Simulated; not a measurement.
Geometry optimisation: input, command and trajectory.

```yaml
crystal:
  lattice:
    - [4.1014014761, 0.0, 0.0]
    - [-2.0507007381, 3.5519178694, 0.0]
    - [0.0, 0.0, 5.4405]
  atoms:
    - { symbol: Sn, position: [0.3333333333, 0.6666666667, 0.25] }
    - { symbol: Sn, position: [0.6666666667, 0.3333333333, 0.75] }
    - { symbol: Pt, position: [0.0, 0.0, 0.0] }
    - { symbol: Pt, position: [0.0, 0.0, 0.5] }
basis:
  ecutwfc: 420
kpoints:
  mp_grid: { grid: [12, 12, 8] }
hamiltonian:
  xc: pbe
scf:
  occupations: { method: gaussian, width: 0.1 }
output:
  forces: true
  stress: true
  eigenvalues: true
  write_density: true
  write_potential: true
  elf: true
  volumetric_format: npy
relax:
  adjacent_minimum: "off"
  f_tol: 0.005
  max_steps: 80
  cell: { stress_tol: 0.05 }
```

```bash
dft run input.yaml --threads 2 --pin off --max-ram 5120MiB --backend cpu --events-out ev --progress --plain --runs-dir out
```

Method: DFT PBE, scalar-relativistic, plane waves, PAW.

Of 5 frames 5 are shown, positions in Å and forces in eV/Å; the SCF threshold varies from step to step. Steps run on the plane waves of an earlier cell, with a Pulay correction in the pressure. The basis is chosen afresh for the last frame, the zero of the energies, and at times for earlier ones too; energy and pressure step there, also at an unchanged geometry. The mark taken_back stands on steps that the optimiser undid.

```xyz
4
Lattice="4.1014 0.0000 0.0000 -2.0507 3.5519 0.0000 0.0000 0.0000 5.4405" Properties=species:S:1:pos:R:3:forces:R:3 pbc="T T T" step=1 free_energy_over_end_meV_per_atom=24.18 pressure_GPa=7.65
Sn    0.0000    2.3679    1.3601    0.0000    0.0000    0.0000
Sn    2.0507    1.1840    4.0804    0.0000    0.0000    0.0000
Pt    0.0000    0.0000    0.0000    0.0000    0.0000    0.0000
Pt    0.0000    0.0000    2.7203    0.0000    0.0000    0.0000
4
Lattice="4.2978 0.0000 0.0000 -2.1489 3.7220 0.0000 0.0000 0.0000 5.6612" Properties=species:S:1:pos:R:3:forces:R:3 pbc="T T T" step=2 free_energy_over_end_meV_per_atom=50.56 pressure_GPa=-8.21 taken_back
Sn    0.0000    2.4813    1.4153    0.0000    0.0000    0.0000
Sn    2.1489    1.2407    4.2459    0.0000    0.0000    0.0000
Pt    0.0000    0.0000    0.0000    0.0000    0.0000    0.0000
Pt    0.0000    0.0000    2.8306    0.0000    0.0000    0.0000
4
Lattice="4.1971 0.0000 0.0000 -2.0986 3.6348 0.0000 0.0000 0.0000 5.5215" Properties=species:S:1:pos:R:3:forces:R:3 pbc="T T T" step=3 free_energy_over_end_meV_per_atom=1.20 pressure_GPa=-0.99
Sn    0.0000    2.4232    1.3804    0.0000    0.0000    0.0000
Sn    2.0986    1.2116    4.1411    0.0000    0.0000    0.0000
Pt    0.0000    0.0000    0.0000    0.0000    0.0000    0.0000
Pt    0.0000    0.0000    2.7607    0.0000    0.0000    0.0000
4
Lattice="4.1849 0.0000 0.0000 -2.0924 3.6242 0.0000 0.0000 0.0000 5.5101" Properties=species:S:1:pos:R:3:forces:R:3 pbc="T T T" step=4 free_energy_over_end_meV_per_atom=0.58 pressure_GPa=-0.02
Sn    0.0000    2.4161    1.3775    0.0000    0.0000    0.0000
Sn    2.0924    1.2081    4.1326    0.0000    0.0000    0.0000
Pt    0.0000    0.0000    0.0000    0.0000    0.0000    0.0000
Pt    0.0000    0.0000    2.7551    0.0000    0.0000    0.0000
4
Lattice="4.1849 0.0000 0.0000 -2.0924 3.6242 0.0000 0.0000 0.0000 5.5101" Properties=species:S:1:pos:R:3:forces:R:3 pbc="T T T" step=5 free_energy_over_end_meV_per_atom=0.00 pressure_GPa=-0.04
Sn    0.0000    2.4161    1.3775    0.0000    0.0000    0.0000
Sn    2.0924    1.2081    4.1326    0.0000    0.0000    0.0000
Pt    0.0000    0.0000    0.0000    0.0000    0.0000    0.0000
Pt    0.0000    0.0000    2.7551    0.0000    0.0000    0.0000
```

It took 21 s on 2 threads of Intel(R) Xeon(R) 6975P-C (Granite Rapids), with other jobs on the host, peak memory 0.58 GiB.

Spin–orbit coupling is left out, which can shift energies with elements as heavy as these.